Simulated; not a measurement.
InP: a jump of Li

The calculation used DFT PBEsol, scalar-relativistic, plane waves, PAW. Run with 420 eV cutoff, 2×2×2 k-mesh, Gaussian smearing of 0.02 eV, no spin polarisation.

Host crystal, relaxed:

```cif
data_structure
_symmetry_space_group_name_H-M 'P 1'
_symmetry_Int_Tables_number 1
_cell_length_a 4.1487
_cell_length_b 4.1487
_cell_length_c 6.8110
_cell_angle_alpha 90.000
_cell_angle_beta 90.000
_cell_angle_gamma 120.000
_cell_volume 101.52
loop_
_atom_site_label
_atom_site_type_symbol
_atom_site_fract_x
_atom_site_fract_y
_atom_site_fract_z
_atom_site_occupancy
In1 In 0.66667 0.33333 0.50022 1
In2 In 0.33333 0.66667 0.00022 1
P1 P 0.66667 0.33333 0.87478 1
P2 P 0.33333 0.66667 0.37478 1
```

In a supercell of 12 host sites, interstitial Li hops to an equivalent place, moving 3.41 Å between the relaxed ends. Climbing-image nudged elastic band at fixed cell with images 0 (start) to 6 (end), the path measured over all atoms, converged to 0.05 eV/Å; the order of the saddle wasn't checked, and the small cell leaves errors of about a tenth of an eV.

Supercell rows in host cell vectors: 0 0 1; 1 2 0; -2 -1 0. Li was set at (0.000, 0.000, 0.179) of the host cell.

At the relaxed start Li has 3 P at 2.62 Å, 1 In at 2.93 Å, 2 In at 2.94 Å, 3 In at 3.14 Å.

A cell with an odd number of electrons and no spin polarisation is a metal by construction and may be lower with spin.

Question: What barrier does the band give, and what surrounds the atom at the top?

Answer: 0.45 eV at image 3, where Li has 3 P at 2.36 Å, 3 In at 2.63 Å.

Cost: 1 run of about 3.3 core-minutes, on Oxide Virtual Turin-like Processor (Zen 5) (shared hosts).